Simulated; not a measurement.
# Ga2Cu: squeezing one contact

An exercise on one series of results from a longer session: the logs are not shown, and one member is left open.

Program: an electronic-structure code. Level of theory: DFT, PBE, PAW with the program's default frozen-core files, scalar-relativistic. These are calculated values, not measurements.

6 further runs of the same task are left out: 5 for a broken database entry, 1 that didn't finish.

**The starting structure**

The structure is tetragonal, space group P4/mmm (No. 123). The conventional cell has a = 2.830 Å, b = 2.830 Å, c = 5.839 Å, α = 90.00°, β = 90.00°, γ = 90.00°. Around Ga (site symmetry 4mm) lie 1 Ga at 2.39 Å and 4 Cu at 2.64 Å. Around Cu (site symmetry 4/mmm) lie 8 Ga at 2.64 Å and 4 Cu at 2.83 Å.

Coordinates:

```cif
data_structure
_symmetry_space_group_name_H-M 'P4/mmm'
_symmetry_Int_Tables_number 123
_cell_length_a 2.8300
_cell_length_b 2.8300
_cell_length_c 5.8390
_cell_angle_alpha 90.000
_cell_angle_beta 90.000
_cell_angle_gamma 90.000
_cell_volume 46.76
loop_
_atom_site_label
_atom_site_type_symbol
_atom_site_symmetry_multiplicity
_atom_site_Wyckoff_symbol
_atom_site_fract_x
_atom_site_fract_y
_atom_site_fract_z
_atom_site_occupancy
Ga1 Ga 2 h 0.50000 0.50000 0.29500 1
Cu1 Cu 1 a 0.00000 0.00000 0.00000 1
```

The file gives the conventional cell by its symmetry; the runs use the cell typed in the input.

Atoms are numbered in the order of the input: Ga1, Ga2, Cu3.

The first run:

Contents of input.yaml:

```yaml
crystal:
  lattice:
    - [2.83, 0.0, 0.0]
    - [0.0, 2.83, 0.0]
    - [0.0, 0.0, 5.839]
  atoms:
    - { symbol: Ga, position: [0.5, 0.5, 0.295] }
    - { symbol: Ga, position: [0.5, 0.5, 0.705] }
    - { symbol: Cu, position: [0.0, 0.0, 0.0] }
kpoints:
  mp_grid: { grid: [11, 11, 5] }
scf:
  occupations: { method: fermi_dirac, width: 0.05 }
hamiltonian:
  xc: pbe
  pseudopotentials: { kind: paw }
output:
  forces: true
  stress: true
  eigenvalues: true
  efg: { contact_densities: true }
  populations: true
```

Launch:

```console
> dft run input.yaml --threads 1 --pin off --max-ram 3072MiB --backend cpu --events-out ev --progress --plain --runs-dir out
```

Among the steps run: Shortest bond scaled by 1, PAW; Shortest bond scaled by 1.1, PAW; Shortest bond scaled by 0.76, PAW; Shortest bond scaled by 0.7, PAW.

One table of the session follows, with a row left open; its other results are not shown here.

| method | length (Å) | F from the given length (eV/cell) | force along the bond (eV/Å) | pressure (GPa) | largest force (eV/Å) |
| --- | --- | --- | --- | --- | --- |
| PAW | 1.676 | 6.441 | 26.343 | 42.40 | 26.343 |
| PAW | 1.819 | 3.518 | 15.405 | 24.06 | 15.405 |
| PAW | 2.394 | ? | ? | ? | ? |
| PAW | 2.633 | -0.016 | -0.737 | 2.98 | 0.737 |

**Question.** Estimate the row for PAW, 2.394.

As computed: F from the given length (eV/cell): 0.000; force along the bond (eV/Å): 1.011; pressure (GPa): 1.46; largest force (eV/Å): 1.011. In the column «F from the given length (eV/cell)» it lies between PAW, 2.633 (-0.016) and PAW, 1.819 (3.518).

Timing: 4 timed runs behind this (inputs of 3 atoms) needed 6.6 to 7.2 s of wall time each, on one thread of Arm Neoverse V1. The hosts were shared, so the times are rough. The program was a development build.
